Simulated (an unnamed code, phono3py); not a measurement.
# GaAs (F-43m): lattice thermal conductivity

How well does the lattice of GaAs conduct heat?

Experimental results on record:
- thermal conductivity 45 W/m/K near room temperature (given in “Combining the AFLOW GIBBS and Elastic Libraries to efficiently and robustly screen thermo-mechanical properties of solids”, 2017, arXiv:1611.05714)

Method: DFT LDA, scalar-relativistic, plane waves, PAW; PAW set soft_1, in the unnamed code.

## Step 1: The structure

Symmetry: F-43m, No. 216, cubic system. The conventional cell has a = 5.654 Å, b = 5.654 Å, c = 5.654 Å, α = 90.00°, β = 90.00°, γ = 90.00°. Ga has 4 As at 2.45 Å nearest. As has 4 Ga at 2.45 Å nearest. Farther neighbours are not listed.

## Step 2: A first coarse run

Before spending time, one coarse run tells the gap and the pressure of the starting cell.

input.yaml reads:

```yaml
crystal:
  lattice:
    - [0.0, 2.82685, 2.82685]
    - [2.82685, 0.0, 2.82685]
    - [2.82685, 2.82685, 0.0]
  atoms:
    - { symbol: Ga, position: [0.0, 0.0, 0.0] }
    - { symbol: As, position: [0.25, 0.25, 0.25] }
kpoints:
  mp_grid: { grid: [6, 6, 6] }
hamiltonian:
  xc: lda
  pseudopotentials: { kind: paw, paw: { folder: soft_1 }, xc_functional: pbe }
scf:
  occupations: { method: gaussian, width: 0.1 }
  lower_state_search: "off"
output:
  forces: true
  stress: true
  eigenvalues: true
```

The run is started by

```console
$ dft run input.yaml --threads 8 --pin off --max-ram 19456MiB --backend cpu --events-out ev --progress --plain --runs-dir out
```

Numbers of over 12 decimals in the logs are rounded to 6 here.

Output:

```text
Engine: dft, aarch64-unknown-linux-gnu
Pseudopotentials: kind: paw
Pseudopotential: Ga, paw, valence charge 13, recommended cutoff 420 eV (normal), soft_1/Ga.paw
Pseudopotential: As, paw, valence charge 15, recommended cutoff 420 eV (normal), soft_1/As.paw
Functional definition: SPW92
  exchange = slater_x
  correlation = pw_c
Crystal: 2 atoms, lattice volume = 45.179 Å³
Basis set: ecut = 420 eV, 893 PW (Γ)
Bands: 18, of which v1, the nominal top of the filled ones, is band 14 counted from 1 (13 counted from 0)
Symmetry: 24 space group operations
Space group: F-43m (ITA 216), of the structure as read, at distance tolerance 3.6e-5 Å
k-points: 16 of 216 (time reversal used)
Non-local potential: Ga, projectors of the file, l = 0: 2, l = 1: 2, l = 2: 3, l = 3: 1
Non-local potential: As, projectors of the file, l = 0: 2, l = 1: 2, l = 2: 3, l = 3: 1
PAW form: soft (Blöchl's): semilocal exchange-correlation on the pseudo side does not see the compensation charge
PAW frozen core: Ga, regenerated for the run's functional, and the local potential with it (the file was generated under x = pbe(κ = 0.804, μ = 0.219515), c = pbe(β = 0.066725))
PAW frozen core: As, regenerated for the run's functional, and the local potential with it (the file was generated under x = pbe(κ = 0.804, μ = 0.219515), c = pbe(β = 0.066725))
PAW one-centre angular grid: Ga, 590 points (default); XC on 64 Gauss nodes
PAW one-centre angular grid: As, 590 points (default); XC on 64 Gauss nodes
Initial density: superposition of atomic densities (chi_scale 0.1, normalization cell, long waves kept (reshape's long-wave potential 0.00 eV rms))
Initial wavefunctions: pseudopotential atomic-orbital guess
Functional: x = slater, c = lda
SCF iter   1: F=—  HF=-8481.425612 eV  |F-HF|=—  |Δ(HF+E_count)|=         —  Δρ=4.22e-2  dr2=4.99e-1  ethr=3.10e-3  ⟨swp⟩=5.3  Hψ=1389  notcnv=0
preconditioner: auto → none  [insulator: Δε(μ)=0.359 eV  Ē_g=15.752 eV  σ=0.100 eV  W_gap=0.99  n_scr=14 (ndim 8)  ℏωp=23.4 eV  f_vac=0.001  D(μ)=0.01/eV (n_scr^D=0)  ε∞_Penn≈3.2]
SCF iter   2: F=—  HF=-8481.297046 eV  |F-HF|=—  |Δ(HF+E_count)|=   1.29e-1  Δρ=1.73e-2  dr2=7.84e-2  ethr=1.78e-3  ⟨swp⟩=2.0  Hψ=479  notcnv=0
SCF iter   3: F=—  HF=-8481.278184 eV  |F-HF|=—  |Δ(HF+E_count)|=   1.89e-2  Δρ=5.72e-3  dr2=7.48e-3  ethr=2.80e-4  ⟨swp⟩=2.0  Hψ=496  notcnv=0
SCF iter   4: F=—  HF=-8481.272153 eV  |F-HF|=—  |Δ(HF+E_count)|=   6.03e-3  Δρ=1.05e-3  dr2=1.75e-4  ethr=2.67e-5  ⟨swp⟩=2.0  Hψ=481  notcnv=0
SCF iter   5: F=—  HF=-8481.272164 eV  |F-HF|=—  |Δ(HF+E_count)|=   1.10e-5  Δρ=2.05e-4  dr2=1.93e-5  ethr=6.24e-7  ⟨swp⟩=2.0  Hψ=512  notcnv=0
SCF iter   6: F=—  HF=-8481.272157 eV  |F-HF|=—  |Δ(HF+E_count)|=   6.72e-6  Δρ=6.51e-5  dr2=1.10e-6  ethr=6.91e-8  ⟨swp⟩=2.0  Hψ=512  notcnv=0
SCF iter   7: F=—  HF=-8481.272157 eV  |F-HF|=—  |Δ(HF+E_count)|=   3.44e-7  Δρ=1.56e-5  dr2=4.29e-8  ethr=3.57e-10  ⟨swp⟩=6.4  Hψ=1463  notcnv=0
SCF iter   8: F=-8481.272157 eV  HF=-8481.272157 eV  |F-HF|=6.98e-9  |Δ(HF+E_count)|=   2.19e-8  Δρ=4.03e-6  dr2=3.17e-9  ethr=1.53e-10  ⟨swp⟩=4.6  Hψ=1135  notcnv=0
SCF 1 converged in 8 iterations: F = -8481.272157 eV  dr2 = 3.17e-9
  greatest PAW one-centre occupation: 0.999 electrons in one spin orbital (limit 2), on the As atom at site 1 (counted from 0), in its partial waves of l = 2
SCF converged after 8 iterations
Free energy (F): -8481.272157 eV
Harris-Foulkes:  -8481.272157 eV  (|F-HF|=6.98e-9)
Internal energy: -8481.272038 eV  (E = F + TS)
E sigma→0 (E₀):  -8481.272098 eV
Entropy (-TS):   -0.000119 eV (-0.059 meV/atom)
Fermi energy:    7.778710 eV
--- Per-component energies (eV) ---
  E_band       = -330.899724
  E_kinetic    = 210.647427
  E_local      = -3667.785409  (includes V_loc(G=0)·N_el)
  E_nonlocal   = -481.099939
  E_hartree    = 2132.992427
  E_xc         = -133.458065
  E_vxc        = -130.642510  (∫ρ·V_xc dr)
  E_paw        = -3847.644154  (= ΣΔE_a)
  E_vpaw       = -528.000712  (= ΣTr[D̂ρ^β])
  E_aug_tail   = -0.000251  (compensation charges beyond the density's cutoff)
  E_ewald      = -2698.727786
  E_core_change = 3.803710  (= ΣΔE_core)
  E_smearing   = -0.000119  (= −TS)
  E_closure    = 0.000000  (closes the sum)
  Σ components = -8481.272157   (vs F -8481.272157, Δ=0.00e0)
--- Forces (eV/Å), atoms counted from 1 ---
  atom   1  Ga    -0.00000000     0.00000000     0.00000000
  atom   2  As    -0.00000000    -0.00000000    -0.00000000
  max |Σ_I F_I| component: 2.43e-17 eV/Å
--- Stress (GPa, compression-positive) ---
       -1.919893       0.000000      -0.000000
       -0.000000      -1.919893       0.000000
       -0.000000       0.000000      -1.919893
  P = ⅓ Tr σ = -1.9199 GPa (-19.199 kbar)
--- Band table (eV; the first three rows and the last of 16) ---
  k-point 0: bands = [... 10 lower, -5.1623, 7.6207, 7.6207, 7.6207, 7.9041, 11.3011, 11.3011, 11.3011]
  k-point 1: bands = [... 10 lower, -4.8430, 4.8371, 7.2377, 7.2377, 9.1027, 11.8485, 11.8485, 12.1902]
  k-point 2: bands = [... 10 lower, -4.0188, 2.1827, 6.6903, 6.6903, 8.6825, 12.2691, 12.2691, 14.7072]
  k-point 15: bands = [... 10 lower, -2.6272, 0.8790, 4.2549, 4.3958, 10.7922, 10.9825, 14.6285, 14.9362]
```

Run time: 0.88 s. Hardware: 8 threads of Arm Neoverse V2, shared host; peak memory 0.33 GiB.

This step gave:

| Quantity | Value |
| --- | --- |
| pressure | -1.920 GPa |
| volume per atom | 22.59 Å³/atom |
| gap on the k-mesh | 0.2834 eV |

The start is under -1.9 GPa at this level and looks like an insulator or semiconductor on this mesh.

## Step 3: Finding the static equilibrium

The vibrations must be taken about the equilibrium of this functional, not about the starting cell, so the structure is relaxed.

input.yaml, the sections that differ from step 2:

```yaml
kpoints:
  mp_grid: { grid: [12, 12, 12] }
scf:
  occupations: { method: gaussian, width: 0.01 }
  lower_state_search: "off"
relax:
  adjacent_minimum: "off"
  f_tol: 0.005
  max_steps: 80
  cell: { stress_tol: 0.05 }
# crystal, hamiltonian, output: as in step 2
```

Output:

```text
[...]
Crystal: 2 atoms, lattice volume = 45.179 Å³
Basis set: ecut = 420 eV, 893 PW (Γ)
Bands: 18, of which v1, the nominal top of the filled ones, is band 14 counted from 1 (13 counted from 0)
Symmetry: 24 space group operations
[...]
k-points: 72 of 1728 (time reversal used)
[...]
SCF iter   1: F=—  HF=-8481.449947 eV  |F-HF|=—  |Δ(HF+E_count)|=         —  Δρ=4.16e-2  dr2=4.85e-1  ethr=3.10e-3  ⟨swp⟩=6.0  Hψ=6255  notcnv=0
[...]
SCF iter   8: F=-8481.299856 eV  HF=-8481.299856 eV  |F-HF|=5.98e-9  |Δ(HF+E_count)|=   1.93e-8  Δρ=3.62e-6  dr2=2.67e-9  ethr=1.49e-10  ⟨swp⟩=4.4  Hψ=4878  notcnv=0
SCF 1 converged in 8 iterations: F = -8481.299856 eV  dr2 = 2.67e-9
[...]
relax step   1: F+E_penalty+E_count = -8481.29985633 eV  Δ(F+E_penalty+E_count) = +0.000e0 eV  max|allowed force component| = 2.313e-18 eV/Å  Δτ_max = 0.0000 Å  P = -1.878 GPa  Ω = 45.179 Å³  (8 SCF iters, dr2 threshold 1.00e-7 eV, accepted)
Crystal: 2 atoms, lattice volume = 44.191 Å³
Basis set: ecut = 420 eV, 869 PW (Γ)
[...]
iter 1 solved again at ethr=1.98e-6 eV; its pass at ethr=3.10e-3 eV (dr2=5.55e-4 eV) is discarded
[...]
SCF iter   5: F=-8481.306988 eV  HF=-8481.306988 eV  |F-HF|=5.42e-8  |Δ(HF+E_count)|=   5.03e-8  Δρ=1.10e-5  dr2=4.57e-8  ethr=7.14e-10  ⟨swp⟩=5.0  Hψ=5950  notcnv=0
SCF 2 converged in 5 iterations: F = -8481.306988 eV  dr2 = 4.57e-8
relax step   2: F+E_penalty+E_count = -8481.30698825 eV  Δ(F+E_penalty+E_count) = -7.132e-3 eV  max|allowed force component| = 4.915e-18 eV/Å  Δτ_max = 0.0000 Å  P = -0.351 GPa  Ω = 44.191 Å³  energy of the carried Pulay correction = +1.564e-4 eV  (5 SCF iters, dr2 threshold 2.00e-7 eV, accepted)
Crystal: 2 atoms, lattice volume = 43.970 Å³
[...]
SCF iter   4: F=-8481.307256 eV  HF=-8481.307256 eV  |F-HF|=5.56e-9  |Δ(HF+E_count)|=   1.66e-7  Δρ=7.27e-6  dr2=1.44e-8  ethr=7.14e-10  ⟨swp⟩=5.3  Hψ=6014  notcnv=0
SCF 3 converged in 4 iterations: F = -8481.307256 eV  dr2 = 1.44e-8
relax step   3: F+E_penalty+E_count = -8481.30725582 eV  Δ(F+E_penalty+E_count) = -2.676e-4 eV  max|allowed force component| = 5.240e-18 eV/Å  Δτ_max = 0.0000 Å  P = +0.018 GPa  Ω = 43.970 Å³  energy of the carried Pulay correction = +1.920e-4 eV  (4 SCF iters, dr2 threshold 2.00e-7 eV, accepted)
[...]
SCF iter   5: F=-8481.307065 eV  HF=-8481.307065 eV  |F-HF|=5.46e-12  |Δ(HF+E_count)|=  1.00e-10  Δρ=2.33e-7  dr2=1.71e-11  ethr=1.00e-12  ⟨swp⟩=4.1  Hψ=6900  notcnv=0
SCF 4 converged in 5 iterations: F = -8481.307065 eV  dr2 = 1.71e-11
relax step   4: F+E_penalty+E_count = -8481.30706505 eV  Δ(F+E_penalty+E_count) = +1.908e-4 eV  max|allowed force component| = 6.361e-18 eV/Å  Δτ_max = 0.0000 Å  P = +0.017 GPa  Ω = 43.970 Å³  stress off target by 1.69e-2 GPa  SCF on the basis re-selected at this cell (its energy is not comparable with the rows above)  (5 SCF iters)
basis re-selected at this cell: Δ(F+E_penalty+E_count) = +1.908e-4 eV, ΔP = -0.001 GPa vs the last step (what re-selecting the basis moved, of the pressure what is left beyond the Pulay correction that the steps carried, after the strain that the cell walked since its last selection, with what the two solves' SCF thresholds leave and, on support functions, any second-order correction that the steps lacked; it is no m [...]
SCF converged after 5 iterations
Free energy (F): -8481.307065 eV
[...]
Internal energy: -8481.307065 eV  (E = F + TS)
E sigma→0 (E₀):  -8481.307065 eV
Fermi energy:    8.222183 eV
[...]
--- Stress (GPa, compression-positive) ---
        0.016943      -0.000000      -0.000000
       -0.000000       0.016943       0.000000
       -0.000000       0.000000       0.016943
  P = ⅓ Tr σ = 0.0169 GPa (0.169 kbar)
--- Band table (eV; the first three rows and the last of 72) ---
  k-point 0: bands = [... 10 lower, -5.0030, 7.9759, 7.9759, 7.9759, 8.4682, 11.6729, 11.6729, 11.6729]
  k-point 1: bands = [... 10 lower, -4.9180, 6.7243, 7.8566, 7.8566, 9.3254, 11.8268, 11.8481, 11.8481]
  k-point 2: bands = [... 10 lower, -4.6704, 5.1886, 7.5776, 7.5776, 9.5749, 12.2376, 12.2376, 12.6382]
  k-point 71: bands = [... 10 lower, -2.3288, 1.1766, 4.2924, 4.4830, 12.6303, 12.6404, 13.3673, 13.9476]
--- Relaxed structure (3 steps of the walk, 3 accepted, 1 SCFs on fresh bases) ---
  F+E_penalty+E_count = -8481.30706505 eV   max|allowed force component| = 6.361e-18 eV/Å   (the final SCF, on the basis selected at the relaxed cell)
  cell:  # Å, volume = 43.9695 Å³
    - [0, 2.801392, 2.801392]
    - [2.801392, 0, 2.801392]
    - [2.801392, 2.801392, 0]
  atoms:
    - { symbol: Ga, position: [0, 0, 0] }
    - { symbol: As, position: [0.25, 0.25, 0.25] }
```

It took 3.4 s on 8 threads; peak memory 0.45 GiB; 23 s of CPU time.

Relaxation path:

| step | energy less that of the first step (eV) | largest force component (eV/Å) | pressure (GPa) | volume (Å³) |
| --- | --- | --- | --- | --- |
| 1 | 0.0000 | 0.0000 | -1.88 | 45.18 |
| 2 | -0.0071 | 0.0000 | -0.35 | 44.19 |
| 3 | -0.0074 | 0.0000 | 0.02 | 43.97 |
| 4* | -0.0072 | 0.0000 | 0.02 | 43.97 |

Relaxation steps marked * repeat the geometry before them on a plane-wave basis chosen anew for their cell, so energy and pressure can jump there.

The run keeps the 24 symmetry operations that it works with, so distortions that break them were not tested.

| conventional cell, symmetrised | before | after | change |
| --- | --- | --- | --- |
| a (Å) | 5.654 | 5.603 | -0.9 % |
| b (Å) | 5.654 | 5.603 | -0.9 % |
| c (Å) | 5.654 | 5.603 | -0.9 % |
| volume (Å³/atom) | 22.59 | 21.98 | -2.7 % |

The relaxed structure:

```xyz
2
Lattice="0.0000 2.8014 2.8014 2.8014 0.0000 2.8014 2.8014 2.8014 0.0000" Properties=species:S:1:pos:R:3 pbc="T T T"
Ga    0.0000    0.0000    0.0000
As    1.4007    1.4007    1.4007
```

Numbers from this step:

```
pressure          : 0.01694 GPa
gap on the k-mesh : 0.4923 eV
volume per atom   : 21.98 Å³/atom
```

The relaxation ends with a pressure of 0.02 GPa.

## Step 4: Relaxing to small residual forces and stress

The thresholds are tightened for a last relaxation ahead of the phonons, and where mesh or smearing change with them the cell follows.

input.yaml, the sections that differ from step 3:

```yaml
crystal:
  lattice:
    - [0.0, 2.8013923013, 2.8013923013]
    - [2.8013923013, 0.0, 2.8013923013]
    - [2.8013923013, 2.8013923013, 0.0]
  atoms:
    - { symbol: Ga, position: [0.0, 0.0, 0.0] }
    - { symbol: As, position: [0.25, 0.25, 0.25] }
scf:
  occupations: { method: fixed }
  lower_state_search: "off"
relax:
  adjacent_minimum: "off"
  f_tol: 0.001
  max_steps: 60
  cell: { stress_tol: 0.01 }
# kpoints, hamiltonian, output: as in step 3
```

Output:

```text
[...]
Crystal: 2 atoms, lattice volume = 43.970 Å³
Basis set: ecut = 420 eV, 869 PW (Γ)
Bands: 18, of which v1, the nominal top of the filled ones, is band 14 counted from 1 (13 counted from 0)
Symmetry: 24 space group operations
[...]
k-points: 72 of 1728 (time reversal used)
[...]
k-point 71: bands = [... 10 lower, -2.3308, 1.1749, 4.2908, 4.4814, 12.6277, 12.6370, 13.3642, 13.9450]
--- Relaxed structure (2 steps of the walk, 2 accepted, 1 SCFs on fresh bases) ---
[...]
cell:  # Å, volume = 43.9776 Å³
    - [0, 2.801563, 2.801563]
    - [2.801563, 0, 2.801563]
    - [2.801563, 2.801563, 0]
  atoms:
    - { symbol: Ga, position: [0, 0, 0] }
    - { symbol: As, position: [0.25, 0.25, 0.25] }
[key lines of the parts left out:]
SCF converged after 5 iterations
Free energy (F): -8481.307064 eV
Fermi energy:    7.973430 eV
P = ⅓ Tr σ = 0.0034 GPa (0.034 kbar)
```

The job ended after 2.5 s (8 threads; peak memory 0.45 GiB).

Little changed from the start: no atom moved by 0.005 Å and no cell edge by 0.1 %.

This step gave:

- pressure: 0.003406 GPa
- gap on the k-mesh: 0.4909 eV
- volume per atom: 21.99 Å³/atom

The residual pressure is 0.0034 GPa, small enough for phonons.

(Part 1 of 3 ends here.)

[Logs are printed without paths, hosts, clocks, repeated set-up lines and the standing remarks that a program may print on its own settings, such as how far it seeks lower states.]

[Hosts, paths, dates, database ids (printed as entryN), source tags and the programs' standing remarks are cut or masked in the printed files.]

[A step with changed settings may run another functional than the one named; its input shows which.]
